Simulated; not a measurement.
The calculation used DFT PBE, scalar-relativistic, plane waves, PAW. Settings: cutoff 420 eV, Γ-centred meshes spaced at most about 0.3 Å⁻¹ (2π included), Gaussian smearing. No spin polarisation.

All energies are static (0 K, no zero-point motion).

Problem. Order these relaxed structures of BaS by energy, lowest first, with the energy over the lowest of them.
A.

```
Ba S
1.0
     3.84093    0.00000    0.00000
     0.00000    3.84093    0.00000
     0.00000    0.00000    3.84093
Ba S
1 1
Direct
  0.50000 0.50000 0.50000
  0.00000 0.00000 0.00000
```

B.

```
Ba S
1.0
     5.38132    0.00000    0.00000
    -2.69066    4.66036    0.00000
     0.00000    0.00000    6.38418
Ba S
2 2
Direct
  0.33333 0.66667 0.25000
  0.66667 0.33333 0.75000
  0.33333 0.66667 0.75000
  0.66667 0.33333 0.25000
```

C.

```
Ba S
1.0
     2.08674   -6.18713    0.00000
     2.08674    6.18713    0.00000
     0.00000    0.00000    4.84085
Ba S
2 2
Direct
  0.87664 0.12336 0.75000
  0.12336 0.87664 0.25000
  0.62480 0.37520 0.75000
  0.37520 0.62480 0.25000
```

D.

```
Ba S
1.0
     0.00000    3.21426    3.21426
     3.21426    0.00000    3.21426
     3.21426    3.21426    0.00000
Ba S
1 1
Cartesian
  0.0000 0.0000 0.0000
  3.2143 3.2143 3.2143
```

Solution. D (0 meV/atom), B (100 meV/atom), C (139 meV/atom), A (210 meV/atom). Forms: D rock salt type, Fm-3m; B P6_3/mmc; C Cmcm; A caesium chloride type, Pm-3m. Counting S atoms around Ba (those within 1.25 times the shortest such distance or 1.15 times the sum of covalent radii; a plus sign parts nearer from farther groups): D has Ba 6; B has Ba 5; C has Ba 5+2; A has Ba 8. Origin: A, B and C, invented; D, reached from a cell as deposited in COD, among other starts. Shaken at random and relaxed again, B came back.

Cells without such a test can be saddle points. Some candidate types were left out of the draw beforehand, so a known form may be missing.
